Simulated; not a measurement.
NbRh:

```
Rh Nb
1.0
     2.84200    0.00000    0.00000
     0.00000    2.84200    0.00000
     0.00000    0.00000    3.80900
Rh Nb
1 1
Direct
  0.50000 0.50000 0.50000
  0.00000 0.00000 0.00000
```

```yaml
Program: an electronic-structure code
Task: single point
Functional: PBE
Potentials_or_basis: all-electron LAPW, scalar-relativistic
Cutoff: 247 eV (chosen from the basis error)
Basis_error_allowed: 0.001 eV/atom
k_mesh: 9 × 9 × 7
Occupations: fermi-dirac, width 0.05 eV
Spin: no spin polarisation
```

On this cell: pressure 7.3 GPa; largest force under 0.003 eV/Å; band gap on the k mesh none (metal or under the smearing width).

The same run follows on a disturbed copy (atoms moved at random, drawn with an rms of 0.05 Å):

```
Rh Nb
1.0
     2.84200    0.00000    0.00000
     0.00000    2.84200    0.00000
     0.00000    0.00000    3.80900
Rh Nb
1 1
Direct
  0.49796 0.49400 0.50008
  0.99886 0.01433 0.98273
```

Problem. What does the disturbed cell give?

Solution. The energy (extrapolated to zero smearing) moves by +13.3 meV/atom; pressure 7.9 GPa; largest force 0.645 eV/Å; band gap on the k mesh none (metal or under the smearing width).

Forces on the atoms (eV/Å):
```
Rh   0.012  0.270 -0.585
Nb  -0.012 -0.270  0.585
```

Stress tensor (GPa, compression positive):
```
 6.77  0.00 -0.02
 0.00  6.65 -0.56
-0.02 -0.56 10.25
```

Of two timed runs behind this (PBE single point; inputs of 2 atoms), the shorter needed 42 s of wall time and the longer 4.2 min, on one thread of Intel Xeon at 2.5 GHz (Skylake/Cascade Lake). Launch command: `dft run input.yaml --threads 1 --pin off --max-ram 3072MiB --backend cpu --events-out ev --progress --plain --runs-dir out`. The hosts were shared with other jobs. The program was a development build.
